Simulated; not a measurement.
CrSBr:

```xyz
6
Lattice="3.5405 0.0000 0.0000 0.0000 4.7555 0.0000 0.0000 0.0000 8.3940" Properties=species:S:1:pos:R:3 pbc="T T T"
Br    1.7702    2.3777    2.8040
Br    0.0000    0.0000    5.5901
Cr    0.0000    2.3777    1.0178
Cr    1.7702    0.0000    7.3762
S     0.0000    0.0000    0.5918
S     1.7702    2.3777    7.8023
```

The cell is a database's computed one.

Program: an electronic-structure code. Alike in all runs: task band structure; potentials or basis all-electron LAPW, scalar-relativistic; spin collinear, ferromagnetic start; cell as given; k mesh 8 × 6 × 3; cutoff (eV) 258; smearing fermi-dirac 0.05 eV; basis error allowed 0.002 eV/atom.

Problem. Order these runs on this cell by their band gap on the k mesh, lowest first.
A. level r2SCAN
B. level PBEsol
C. level LDA

Solution. C (0.16 eV), B (0.32 eV), A (1.07 eV).

Caveats: only a ferromagnetic start was run, and an antiferromagnetic order may lie lower in energy.

A k mesh can miss the band edges.

Runs at the PBE level aren't shown here.

Wall-clock times with 6 atoms in the input: LDA band structure, 61 s; PBEsol band structure, 82 s; r2SCAN band structure, 90 s. They ran on 4 threads of AMD EPYC 7R13 (Zen 3). Each time covers all that its run computed. The hosts were shared with other jobs. The program was a development build.
